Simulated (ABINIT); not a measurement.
Crystal: CSO.

```xyz
3
Lattice="3.2940 1.9018 2.0235 -3.2940 1.9018 2.0235 0.0000 -3.8036 2.0235" Properties=species:S:1:pos:R:3 pbc="T T T"
S     0.0000    0.0000    3.2842
O     0.0000    0.0000    6.0189
C     0.0000    0.0000    4.8425
```

The cell comes from a database or a generator and needn't be the stable form of this composition.

| Property | Result |
| --- | --- |
| Program | ABINIT 10.8.3 (patched build) |
| Task | relaxation of cell and atoms |
| Functional | LDA |
| Potentials or basis | JTH PAW LDA v2.0 |
| Cutoff | 626 eV |
| k mesh | 5 × 5 × 5 |
| Occupations | fermi-dirac, width 0.05 eV |
| Spin | no spin polarisation |

At the start: pressure -2.4 GPa; volume 25.35 Å³/atom.

**Question.** Where does the relaxation end?

**Answer.** Over 17 steps the energy falls by 40.0 meV/atom and the volume is 18.01 Å³/atom (-28.9 %); space group R3m (No. 160, to 0.05 Å).

Step by step:
```
step  energy change (eV)  largest force (eV/Å)  pressure (GPa)  volume (Å³)
   1              0.0000                1.2701           -2.36        76.06
   2              0.0003                1.7228            0.32        75.51
   3             -0.0127                0.1616           -0.79        75.50
   4             -0.0140                0.1020           -0.85        75.32
   5             -0.0526                0.8596           -1.81        68.06
   6             -0.0898                2.1340           -0.42        52.39
   7             -0.1037                0.8276           -1.58        58.42
   8             -0.1131                0.5069           -1.05        56.58
   9             -0.1179                0.0396            0.00        54.46
  10             -0.1179                0.0447           -0.04        54.61
  11             -0.1183                0.0421           -0.12        54.99
  12             -0.1188                0.0301           -0.14        55.12
  13             -0.1197                0.0065           -0.12        54.85
  14             -0.1200                0.0010           -0.06        54.29
  15             -0.1201                0.0024           -0.01        54.05
  16             -0.1201                0.0014            0.00        54.03
  17             -0.1201                0.0002            0.00        54.04
```

Final structure:
```
S O C
1.0
     2.88151    1.66364    1.87882
    -2.88151    1.66364    1.87882
     0.00000   -3.32728    1.87882
S O C
1 1 1
Direct
  0.52441 0.52441 0.52441
  0.00615 0.00615 0.00615
  0.79964 0.79964 0.79964
```

Caveat: the atomic spheres overlap; the volume moved by over 15 %.

A run of the LDA cell relaxation behind this (3 atoms in its input) took 6.2 min of wall time on one thread of Arm Neoverse V1. The command was `abinit run.abi > log 2>&1`. The host was shared, so the time is rough.
